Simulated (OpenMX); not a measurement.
# TaC (Fm-3m) in OpenMX: equation of state

How stiff is TaC in PBE, and what volume does it want? The cell is scaled to several volumes.

Program: OpenMX 3.8.5. These are calculated values, not measurements. Logs are shortened: lines on timing, memory, paths and dates and some standing lists are left out, and cuts for length are marked.

## (1) The structure

Symmetry: Fm-3m, No. 225, cubic system. Conventional cell: a = 4.446 Å, b = 4.446 Å, c = 4.446 Å, α = 90.00°, β = 90.00°, γ = 90.00°. Around Ta (site symmetry m-3m) lie 6 C at 2.22 Å. C (site symmetry m-3m) is surrounded by 6 Ta at 2.22 Å.

## (2) Single point, PBE, 10.77 Å³/atom (volume scaled by 0.98)

Input file TaC.dat:

```
System.CurrrentDirectory             ./
System.Name                          TaC
DATA.PATH                            ./DFT_DATA13
level.of.stdout                      1
level.of.fileout                     0
Species.Number                       2
<Definition.of.Atomic.Species
  Ta  Ta7.0-s3p2d2f1         Ta_PBE13
  C   C6.0-s2p2d1            C_PBE13
Definition.of.Atomic.Species>

Atoms.Number                         2
Atoms.SpeciesAndCoordinates.Unit     FRAC
<Atoms.SpeciesAndCoordinates
    1  Ta    0.0000000000    0.0000000000    0.0000000000   6.500  6.500
    2  C     0.5000000000    0.5000000000    0.5000000000   2.000  2.000
Atoms.SpeciesAndCoordinates>

Atoms.UnitVectors.Unit               Ang
<Atoms.UnitVectors
     0.0000000000    2.2080800874    2.2080800874
     2.2080800874    0.0000000000    2.2080800874
     2.2080800874    2.2080800874    0.0000000000
Atoms.UnitVectors>

scf.XcType                           GGA-PBE
scf.SpinPolarization                 off
scf.ElectronicTemperature            580.226
scf.maxIter                          100
scf.EigenvalueSolver                 band
scf.Kgrid                            11 11 11
scf.Mixing.Type                      rmm-diisk
scf.Init.Mixing.Weight               0.05
scf.Min.Mixing.Weight                0.001
scf.Max.Mixing.Weight                0.3
scf.Mixing.History                   25
scf.Mixing.StartPulay                8
scf.criterion                        1.0e-8
MD.Type                              nomd
scf.Ngrid                            28 28 28
scf.energycutoff                     350.0
```

Potentials or basis: OpenMX 2013 PBE set, Ta7.0-s3p2d2f1, C6.0-s2p2d1, fixed grid of 28 × 28 × 28 points.

Run with:

```console
$ openmx TaC.dat -nt 1 > TaC.std
```

TaC.out:

```text
Required cutoff energy (Ryd) for 3D-grids = 333.3111
      Used cutoff energy (Ryd) for 3D-grids = 333.3111, 333.3111, 333.3111
  Num. of grids of a-, b-, and c-axes = 28, 28, 28

  Num.Grid1.    28
  Num.Grid2.    28
  Num.Grid3.    28

  Cell_Volume =    145.301790771989 (Bohr^3)
  GridVol     =      0.006619068457 (Bohr^3)
  Cell vectors (bohr) of the grid cell (gtv)
    gtv_a =  0.000000000000,  0.149023797358,  0.149023797358
    gtv_b =  0.149023797358,  0.000000000000,  0.149023797358
    gtv_c =  0.149023797358,  0.149023797358,  0.000000000000
    |gtv_a| =  0.210751475340
    |gtv_b| =  0.210751475340
    |gtv_c| =  0.210751475340

***********************************************************

***********************************************************
                  SCF history at MD= 1
***********************************************************

   SCF=   1  NormRD=  1.000000000000  Uele= -17.538033971909
   SCF=   2  NormRD=  0.998666936227  Uele= -17.550764284590
   SCF=   3  NormRD=  0.581944000296  Uele= -17.625749664889
   SCF=   4  NormRD=  0.390976880806  Uele= -17.693473370795
   SCF=   5  NormRD=  0.267813712860  Uele= -17.736773372491
   SCF=   6  NormRD=  0.184469378907  Uele= -17.763081460418
   SCF=   7  NormRD=  0.127467471802  Uele= -17.778891886491
   SCF=   8  NormRD=  0.088295097789  Uele= -17.788356785537
   SCF=   9  NormRD=  0.002212653857  Uele= -17.803457735561
   SCF=  10  NormRD=  0.000223426930  Uele= -17.802104397233
   SCF=  11  NormRD=  0.000273390023  Uele= -17.802055457132
   SCF=  12  NormRD=  0.000005400052  Uele= -17.802090791713
   SCF=  13  NormRD=  0.000000752315  Uele= -17.802087803813
   SCF=  14  NormRD=  0.000000172135  Uele= -17.802088114351
   SCF=  15  NormRD=  0.000000038079  Uele= -17.802088188384
   SCF=  16  NormRD=  0.000000000548  Uele= -17.802088209615
   SCF=  17  NormRD=  0.000000000015  Uele= -17.802088209910

***********************************************************
        Total energy (Hartree) at MD = 1
***********************************************************

  Uele.        -17.802088209910

  Ukin.         22.115591562450
  UH0.       -1159.355222909859
  UH1.           0.021255882477
  Una.         -29.412721798021
  Unl.           2.621134413928
  Uxc0.        -10.500551384125
  Uxc1.        -10.500551384125
  Ucore.      1110.262317229050
  Uhub.          0.000000000000
  Ucs.           0.000000000000
  Uzs.           0.000000000000
  Uzo.           0.000000000000
  Uef.           0.000000000000
  UvdW           0.000000000000
  Utot.        -74.748748388225

  Note:
[... 19 lines left out ...]
  (see also PRB 72, 045121(2005) for the energy contributions)

  Chemical potential (Hartree)      -0.162206049331

***********************************************************
           Eigenvalues (Hartree) of SCF KS-eq.
***********************************************************

   Chemical Potential (Hatree) =  -0.16220604933062
   Number of States            =  17.00000000000010
   Eigenvalues
              Up-spin           Down-spin

   kloop=0
   k1=  -0.45454 k2=  -0.45455 k3=  -0.45454

    1   -2.67593944930131  -2.67593944930131
    2   -1.49863171364153  -1.49863171364153
    3   -1.47444730166907  -1.47444730166907
    4   -1.47444724058098  -1.47444724058098
    5   -0.55914872983373  -0.55914872983373
    6   -0.48057076979058  -0.48057076979058
[... 8 lines left out ...]
   15    0.28853608532056   0.28853608532056
   16    0.28853614890941   0.28853614890941
   [... 23 higher levels ...]

   kloop=1
   k1=  -0.45454 k2=  -0.45455 k3=  -0.36363

    1   -2.67598762117123  -2.67598762117123
    2   -1.49695426547451  -1.49695426547451
    3   -1.47541876201186  -1.47541876201186
    4   -1.47505957128628  -1.47505957128628
    5   -0.57482222605617  -0.57482222605617
    6   -0.46233445730767  -0.46233445730767
[... 8 lines left out ...]
   15    0.31695651510663   0.31695651510663
   16    0.31704787740089   0.31704787740089
   [... 23 higher levels ...]

   [... 663 further k-points ...]

   kloop=665
   k1=   0.00000 k2=  -0.00000 k3=   0.00000

    1   -2.67782312311185  -2.67782312311185
    2   -1.47129662686803  -1.47129662686803
    3   -1.47129657601797  -1.47129657601797
    4   -1.47116211035613  -1.47116211035613
    5   -0.71303206885017  -0.71303206885017
    6   -0.21326987250554  -0.21326987250554
[... 8 lines left out ...]
   15    0.17694187476079   0.17694187476079
   16    0.90332411651359   0.90332411651359
   [... 23 higher levels ...]

***********************************************************
                   Mulliken populations
***********************************************************

  Total spin moment (muB)   0.000000000

                    Up spin      Down spin     Sum           Diff
      1   Ta      6.663315154  6.663315154  13.326630308   0.000000000
      2    C      1.836684846  1.836684846   3.673369692   0.000000000

 Sum of MulP: up   =     8.50000 down          =     8.50000
              total=    17.00000 ideal(neutral)=    17.00000

  Decomposed Mulliken populations

    1   Ta          Up spin      Down spin     Sum           Diff
            multiple
  s           0    1.003068755  1.003068755   2.006137509   0.000000000
   sum over m      1.003068755  1.003068755   2.006137509   0.000000000
  s           1    0.283566075  0.283566075   0.567132150   0.000000000
   sum over m      0.283566075  0.283566075   0.567132150   0.000000000
  s           2    0.003028167  0.003028167   0.006056335   0.000000000
   sum over m      0.003028167  0.003028167   0.006056335   0.000000000
   sum over m+mul  1.289662997  1.289662997   2.579325994   0.000000000
  px          0    1.000219629  1.000219629   2.000439258   0.000000000
  py          0    1.000219621  1.000219621   2.000439243   0.000000000
  pz          0    1.000219581  1.000219581   2.000439161   0.000000000
   sum over m      3.000658831  3.000658831   6.001317662   0.000000000
  px          1    0.138551544  0.138551544   0.277103089   0.000000000
  py          1    0.138551224  0.138551224   0.277102448   0.000000000
  pz          1    0.138551201  0.138551201   0.277102403   0.000000000
   sum over m      0.415653970  0.415653970   0.831307939   0.000000000
   sum over m+mul  3.416312801  3.416312801   6.832625601   0.000000000
  d3z^2-r^2   0    0.352583346  0.352583346   0.705166692   0.000000000
  dx^2-y^2    0    0.352583609  0.352583609   0.705167217   0.000000000
  dxy         0    0.321640669  0.321640669   0.643281338   0.000000000
  dxz         0    0.321641531  0.321641531   0.643283062   0.000000000
  dyz         0    0.321642387  0.321642387   0.643284774   0.000000000
   sum over m      1.670091542  1.670091542   3.340183083   0.000000000
  d3z^2-r^2   1   -0.000521552 -0.000521552  -0.001043104   0.000000000
  dx^2-y^2    1   -0.000521682 -0.000521682  -0.001043363   0.000000000
  dxy         1   -0.009733172 -0.009733172  -0.019466343   0.000000000
  dxz         1   -0.009733155 -0.009733155  -0.019466310   0.000000000
  dyz         1   -0.009733184 -0.009733184  -0.019466368   0.000000000
   sum over m     -0.030242744 -0.030242744  -0.060485489   0.000000000
   sum over m+mul  1.639848797  1.639848797   3.279697595   0.000000000
  f5z^2-3r^2  0    0.059972564  0.059972564   0.119945129   0.000000000
  f5xz^2-xr^2 0    0.045287194  0.045287194   0.090574387   0.000000000
  f5yz^2-yr^2 0    0.045287329  0.045287329   0.090574658   0.000000000
  fzx^2-zy^2  0    0.036476139  0.036476139   0.072952279   0.000000000
  fxyz        0    0.028144932  0.028144932   0.056289863   0.000000000
  fx^3-3*xy^2 0    0.051161164  0.051161164   0.102322329   0.000000000
  f3yx^2-y^3  0    0.051161237  0.051161237   0.102322473   0.000000000
   sum over m      0.317490559  0.317490559   0.634981118   0.000000000
   sum over m+mul  0.317490559  0.317490559   0.634981118   0.000000000

    2    C          Up spin      Down spin     Sum           Diff
            multiple
  s           0    0.457843878  0.457843878   0.915687757   0.000000000
   sum over m      0.457843878  0.457843878   0.915687757   0.000000000
  s           1    0.008365963  0.008365963   0.016731926   0.000000000
   sum over m      0.008365963  0.008365963   0.016731926   0.000000000
   sum over m+mul  0.466209841  0.466209841   0.932419683   0.000000000
  px          0    0.440490919  0.440490919   0.880981839   0.000000000
  py          0    0.440490880  0.440490880   0.880981759   0.000000000
  pz          0    0.440491055  0.440491055   0.880982110   0.000000000
   sum over m      1.321472854  1.321472854   2.642945708   0.000000000
  px          1    0.004349801  0.004349801   0.008699601   0.000000000
  py          1    0.004349909  0.004349909   0.008699818   0.000000000
  pz          1    0.004349946  0.004349946   0.008699892   0.000000000
   sum over m      0.013049656  0.013049656   0.026099311   0.000000000
   sum over m+mul  1.334522510  1.334522510   2.669045020   0.000000000
  d3z^2-r^2   0    0.004350922  0.004350922   0.008701844   0.000000000
  dx^2-y^2    0    0.004350924  0.004350924   0.008701849   0.000000000
  dxy         0    0.009083506  0.009083506   0.018167012   0.000000000
  dxz         0    0.009083551  0.009083551   0.018167103   0.000000000
  dyz         0    0.009083591  0.009083591   0.018167182   0.000000000
   sum over m      0.035952495  0.035952495   0.071904989   0.000000000
   sum over m+mul  0.035952495  0.035952495   0.071904989   0.000000000

***********************************************************
       xyz-coordinates (Ang) and forces (Hartree/Bohr)
***********************************************************

<coordinates.forces
  2
    1    Ta     0.00000   0.00000   0.00000   0.000000000241 -0.000000000001  0.000000000000
    2     C     2.20808   2.20808   2.20808  -0.000000000243  0.000000000001 -0.000000000000
coordinates.forces>

***********************************************************
       Fractional coordinates of the final structure
***********************************************************

     1     Ta     0.00000000000000   0.00000000000000   0.00000000000000
     2      C     0.50000000000000   0.50000000000000   0.50000000000000
```

Run time: 2.4 min. Hardware: 1 thread of Arm Neoverse V1, shared host; peak memory 0.62 GiB.

Results:

| Item | Value |
| --- | --- |
| Free energy | -2034.0231 eV |
| Band gap on the k mesh | none (metal or under the smearing width) |

Caveat: the basis of atomic orbitals isn't converged, which shifts pressures, moduli and gaps.

## (3) Single point, PBE, 11.21 Å³/atom (volume scaled by 1.02)

TaC.dat, as its differences from that of step 2:

```diff
@@ -20,5 +20,5 @@
 <Atoms.UnitVectors
-     0.0000000000    2.2080800874    2.2080800874
-     2.2080800874    0.0000000000    2.2080800874
-     2.2080800874    2.2080800874    0.0000000000
+     0.0000000000    2.2377222834    2.2377222834
+     2.2377222834    0.0000000000    2.2377222834
+     2.2377222834    2.2377222834    0.0000000000
 Atoms.UnitVectors>
```

Potentials or basis: OpenMX 2013 PBE set, Ta7.0-s3p2d2f1, C6.0-s2p2d1, fixed grid of 28 × 28 × 28 points.

Run with:

```console
$ openmx TaC.dat -nt 1 > TaC.std
```

Run time: 2.3 min. Hardware: 1 thread of Arm Neoverse V1, shared host; peak memory 0.61 GiB.

The run converged. Its results:

* Free energy: -2034.0403 eV
* Band gap on the k mesh: none (metal or under the smearing width)

Caveat: the basis of atomic orbitals isn't converged, which shifts pressures, moduli and gaps.

## (4) Single point, PBE, 10.55 Å³/atom (volume scaled by 0.96)

TaC.dat, as its differences from that of step 3:

```diff
@@ -20,5 +20,5 @@
 <Atoms.UnitVectors
-     0.0000000000    2.2377222834    2.2377222834
-     2.2377222834    0.0000000000    2.2377222834
-     2.2377222834    2.2377222834    0.0000000000
+     0.0000000000    2.1929557765    2.1929557765
+     2.1929557765    0.0000000000    2.1929557765
+     2.1929557765    2.1929557765    0.0000000000
 Atoms.UnitVectors>
```

Run with:

```console
$ openmx TaC.dat -nt 1 > TaC.std
```

Run time: 2.3 min. Hardware: 1 thread of Arm Neoverse V1, shared host; peak memory 0.63 GiB.

The run converged. Its results:

```yaml
Free_energy: -2033.9838 eV
Band_gap_on_the_k_mesh: none (metal or under the smearing width)
```

Caveat: the basis of atomic orbitals isn't converged, which shifts pressures, moduli and gaps.

## (5) Single point, PBE, 11.42 Å³/atom (volume scaled by 1.04)

TaC.dat, as its differences from that of step 4:

```diff
@@ -20,5 +20,5 @@
 <Atoms.UnitVectors
-     0.0000000000    2.1929557765    2.1929557765
-     2.1929557765    0.0000000000    2.1929557765
-     2.1929557765    2.1929557765    0.0000000000
+     0.0000000000    2.2522533547    2.2522533547
+     2.2522533547    0.0000000000    2.2522533547
+     2.2522533547    2.2522533547    0.0000000000
 Atoms.UnitVectors>
```

Run with:

```console
$ openmx TaC.dat -nt 1 > TaC.std
```

Run time: 2.2 min. Hardware: 1 thread of Arm Neoverse V1, shared host; peak memory 0.6 GiB.

Results (log left out):

| Quantity | Value |
| --- | --- |
| Free energy | -2034.0229 eV |
| Band gap on the k mesh | none (metal or under the smearing width) |

Caveat: the basis of atomic orbitals isn't converged, which shifts pressures, moduli and gaps.

## (6) Single point, PBE, 10.33 Å³/atom (volume scaled by 0.94)

TaC.dat, as its differences from that of step 5:

```diff
@@ -20,5 +20,5 @@
 <Atoms.UnitVectors
-     0.0000000000    2.2522533547    2.2522533547
-     2.2522533547    0.0000000000    2.2522533547
-     2.2522533547    2.2522533547    0.0000000000
+     0.0000000000    2.1776199197    2.1776199197
+     2.1776199197    0.0000000000    2.1776199197
+     2.1776199197    2.1776199197    0.0000000000
 Atoms.UnitVectors>
```

Potentials or basis: OpenMX 2013 PBE set, Ta7.0-s3p2d2f1, C6.0-s2p2d1, fixed grid of 28 × 28 × 28 points.

Run with:

```console
$ openmx TaC.dat -nt 1 > TaC.std
```

It took 2.4 min on 1 thread of Arm Neoverse V1, shared host; peak memory 0.63 GiB.

The run converged. Its results:

```yaml
Free_energy: -2033.9215 eV
Band_gap_on_the_k_mesh: none (metal or under the smearing width)
```

Caveat: the basis of atomic orbitals isn't converged, which shifts pressures, moduli and gaps.

## (7) Single point, PBE, 11.64 Å³/atom (volume scaled by 1.06)

TaC.dat, as its differences from that of step 6:

```diff
@@ -20,5 +20,5 @@
 <Atoms.UnitVectors
-     0.0000000000    2.1776199197    2.1776199197
-     2.1776199197    0.0000000000    2.1776199197
-     2.1776199197    2.1776199197    0.0000000000
+     0.0000000000    2.2665993042    2.2665993042
+     2.2665993042    0.0000000000    2.2665993042
+     2.2665993042    2.2665993042    0.0000000000
 Atoms.UnitVectors>
```

Run with:

```console
$ openmx TaC.dat -nt 1 > TaC.std
```

Run time: 2.2 min. Hardware: 1 thread of Arm Neoverse V1, shared host; peak memory 0.59 GiB.

The run converged. Its results:

```
Free energy            : -2033.9904 eV
Band gap on the k mesh : none (metal or under the smearing width)
```

Caveat: the basis of atomic orbitals isn't converged, which shifts pressures, moduli and gaps.

## (8) Equation of state, PBE

Potentials or basis: OpenMX 2013 PBE set, Ta7.0-s3p2d2f1, C6.0-s2p2d1, fixed grid of 28 × 28 × 28 points.

This step only gathers the single runs of the series.

Results:

```yaml
Equilibrium_volume: 11.09 Å³/atom
Bulk_modulus: 328 GPa
Pressure_derivative_of_the_bulk_modulus: 4.6
```

Energy against volume, from the lowest point:
| volume (Å³/atom) | energy (meV/atom) |
| --- | --- |
| 10.326 | 59.86 |
| 10.546 | 28.69 |
| 10.766 | 9.03 |
| 10.985 | 0.00 |
| 11.205 | 0.44 |
| 11.425 | 9.14 |
| 11.645 | 25.40 |

Caveat: volumes in these bases differ from converged ones by about 1 %, for some elements by several; the basis of atomic orbitals isn't converged, which shifts pressures, moduli and gaps. Zero-point motion and thermal expansion aren't in these numbers.
